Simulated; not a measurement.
TaF5 on a (110) slab of SnO2 (P4_2/mnm (No. 136)), 6 planes, outer planes O (top) and O (bottom), 1 a cell of 43.8 Å², relaxed and still whole (its atoms last):

```xyz
30
Lattice="6.4601 0.0000 0.0000 0.0000 6.7789 0.0000 0.0000 0.0000 26.8068" Properties=species:S:1:pos:R:3 pbc="T T T"
O     0.0000    0.0000    8.0000
O     3.2300    0.0000    8.0000
Sn    0.0000    3.3894    9.3137
Sn    3.2300    3.3894    9.3137
Sn    1.6150    0.0000    9.3137
Sn    4.8451    0.0000    9.3137
O     1.6150    2.0758    9.3137
O     4.8451    2.0758    9.3137
O     1.6150    4.7031    9.3137
O     4.8451    4.7031    9.3137
O     0.0000    0.0000   10.6273
O     3.2300    0.0000   10.6273
O     0.0000    3.3894   11.3775
O     3.2300    3.3894   11.3732
Sn    0.0000    0.0000   12.6337
Sn    3.2300    0.0000   12.6340
Sn    1.6142    3.3896   12.8598
Sn    4.8459    3.3893   12.8598
O     1.6146    5.5193   12.9021
O     4.8455    5.5194   12.9032
O     1.6146    1.2594   12.9032
O     4.8455    1.2595   12.9021
O     0.0000    3.3894   14.0453
O     3.2300    3.3894   14.0354
Ta    3.2300    3.3894   18.8301
F     4.6990    4.0509   19.7542
F     3.2300    3.3894   16.9784
F     1.7611    2.7280   19.7542
F     2.4495    5.1144   18.8191
F     4.0106    1.6644   18.8191
```

Theory: DFT PBE+D3(BJ), scalar-relativistic, plane waves, PAW. Plane waves to 420 eV, a k mesh through Γ of 3×2×1 on the computed 30-atom cell and Gaussian smearing (0.05 eV); no spin polarisation. A dipole correction removes the field between periodic images along c.

It binds with 0.13 eV a molecule against the clean slab and the free molecule (no zero-point or thermal terms); its shortest contact is F–O 2.94 Å. Take first-order desorption with no barrier to adsorption, no reaction on the face and an assumed prefactor of 10^13 s⁻¹.

(1) How long does a molecule stay at 400 K?

(2) Where does its peak lie in a desorption experiment heated at 1 K/s?

The clean reference is an ideal cut relaxed in this small cell. Real faces with dangling bonds reconstruct or are passivated, and a lower clean face would weaken the binding, shorten τ and lower T_p.

Answers

(1) τ = ν⁻¹·exp(E/k_BT) with k_BT = 0.0345 eV: E/k_BT = 3.8, so τ ≈ 4×10^-12 s. At about one hit a site a second (10⁻⁶ mbar) the coverage is near τ × 1 s⁻¹, so a layer needs more than atmospheric pressure.

(2) The peak obeys E/(k_B·T_p²) = (ν/β)·exp(−E/k_BT_p). Solving gives T_p ≈ 50 K (E/k_BT_p = 30.4). An error of 0.1 eV in E moves it by about 38 K, and larger molecules have larger prefactors, which lowers it.

Wall-clock times, where recorded: PBE+D3(BJ) cell relaxation (6 atoms), 12 s; PBE+D3(BJ) single point (3 runs, 6 to 30 atoms), 4.3 to 40 s each; PBE+D3(BJ) relaxation (5 runs, 6 to 30 atoms), 16 s to 19 min each. They ran on 4 threads of various Arm Neoverse and Intel Xeon processors. Launch command of the longest: `dft run input.yaml --threads 4 --pin off --max-ram 10240MiB --backend cpu --events-out ev --progress --plain --runs-dir out`. Each time covers all that its run computed. The hosts were shared with other jobs. The program was a development build.
